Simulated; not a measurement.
Runs of the program on CaF2. It takes space group P4/mmm (No. 123, tetragonal). Conventional cell: a = 3.750 Å, b = 3.750 Å, c = 3.023 Å, α = 90.00°, β = 90.00°, γ = 90.00°. Around Ca (site symmetry 4/mmm) lie 8 F at 2.41 Å. Around F (site symmetry mmm) lie 4 Ca at 2.41 Å and 4 F at 2.65 Å. The cell comes from a database or a generator and needn't be the stable form of this composition.

```tsv
task	level	cell	k mesh	cutoff (eV)	points for each segment of the path	mesh quality	gap on the mesh (eV)	pressure (GPa)	V0 of scaled cells (Å³/atom)	relaxed volume (Å³/atom)	B0 (GPa)
band structure	PBE0	as given	6 × 6 × 6	420	4	not flagged	8.26	-	-	-	-
equation of state	PBEsol	as given	7 × 7 × 9	420	-	not flagged	-	-	13.45	-	85
relaxation of cell and atoms	HSE06	relaxed	4 × 4 × 6	420	-	not flagged	(b)	-	-	13.79	-
equation of state	r2SCAN	as given	7 × 7 × 9	500	-	not flagged	-	-	13.58	-	87
band structure	r2SCAN	as given	7 × 7 × 9	500	14	not flagged	5.87	-3.3	-	-	-
relaxation of cell and atoms	PBE0	relaxed	4 × 4 × 4	420	-	coarse	(a)	-	-	13.76	-
band structure	LDA	as given	7 × 7 × 9	420	14	not flagged	4.96	-8.1	-	-	-
band structure	HSE06	as given	6 × 6 × 6	420	4	not flagged	7.47	-	-	-	-
```

Alike in all rows: potentials or basis built-in PAW; no spin polarisation; smearing fermi-dirac 0.05 eV.

Task: Fill in the values left out.

Result: (a) 8.27; (b) 7.48.

Caveats: some runs use coarse meshes; the PAW data sets come from PBE, with cores solved anew for the run's functional, which leaves a small shift of forces and pressure; the cell was scaled at fixed shape and fractional positions, which overstates the stiffness of a crystal with free parameters, most of all of layers and chains (some runs); the plane-wave basis is chosen anew once the cell has moved, so the energies of steps on either side of that aren't comparable (some runs); the k mesh misses the band edges, so the gap on the mesh is wider than the one along the path (some runs).

Not every run made on this cell is shown here.

Run times: 8 timed runs behind this (inputs of 3 atoms) took 5.8 to 74 s of wall time each (median 28 s), on 1 to 2 threads of various AMD EPYC and Intel Xeon processors, plus one NVIDIA H100 GPU for 3 of the runs. For example: LDA band structure, 5.8 s on one thread; r2SCAN band structure, 8.3 s on one thread; HSE06 band structure, 27 s on one NVIDIA H100 GPU, with 2 threads; r2SCAN equation of state, 28 s on one thread; PBE0 band structure, 60 s on one NVIDIA H100 GPU, with 2 threads; PBE0 cell relaxation, 74 s on 2 threads. This isn't a like-for-like benchmark. The hosts were shared, so the times are rough. The program was a development build.
